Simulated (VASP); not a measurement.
The system is Al2Os.

```
Os Al
1.0
    -1.57766    1.57766    4.15127
     1.57766   -1.57766    4.15127
     1.57766    1.57766   -4.15127
Os Al
1 2
Direct
  0.00000 0.00000 0.00000
  0.66133 0.66133 0.00000
  0.33867 0.33867 0.00000
```

The cell comes from a database or a generator and needn't be the stable form of this composition.

| Item | Value |
| --- | --- |
| Program | VASP 6.6.1 |
| Task | single point |
| Functional | PBE |
| Potentials or basis | VASP PAW PBE potentials, release 64 (Os, Al) |
| Cutoff | 520 eV |
| k mesh | 12 × 12 × 12 |
| Occupations | fermi-dirac, width 0.05 eV |
| Spin | no spin polarisation |

On this cell: pressure 4.5 GPa; largest force 0.111 eV/Å; band gap on the k mesh 0.36 eV, indirect (least direct gap 1.26 eV).

The same run follows on a disturbed copy (atoms moved at random, drawn with an rms of 0.05 Å):

```
Os Al
1.0
    -1.57766    1.57766    4.15127
     1.57766   -1.57766    4.15127
     1.57766    1.57766   -4.15127
Os Al
1 2
Direct
  0.99331 0.99481 0.00652
  0.65423 0.66117 0.99911
  0.33698 0.34193 0.00684
```

What changes?

The energy moves by +5.5 meV/atom; pressure 4.8 GPa; largest force 0.554 eV/Å; band gap on the k mesh 0.35 eV, indirect (least direct gap 1.24 eV).

Forces in eV/Å, atoms in the order of the input:
```
Os   0.022 -0.117  0.541
Al   0.046  0.144 -0.109
Al  -0.068 -0.026 -0.433
```

Stress tensor (GPa, compression positive):
```
 4.82  0.01  0.01
 0.01  4.81 -0.08
 0.01 -0.08  4.70
```

Caveats: spin-orbit coupling is left out, which moves the levels of the heavy elements.

A k mesh can miss the band edges.

Of two timed runs behind this (PBE single point; inputs of 3 atoms), the shorter needed 82 s of wall time and the longer 6.7 min, on one MPI rank of AMD EPYC 9R45 (Zen 5). Launch command: `mpirun -np 1 vasp_std > vasp.out`. The hosts were shared with other jobs.
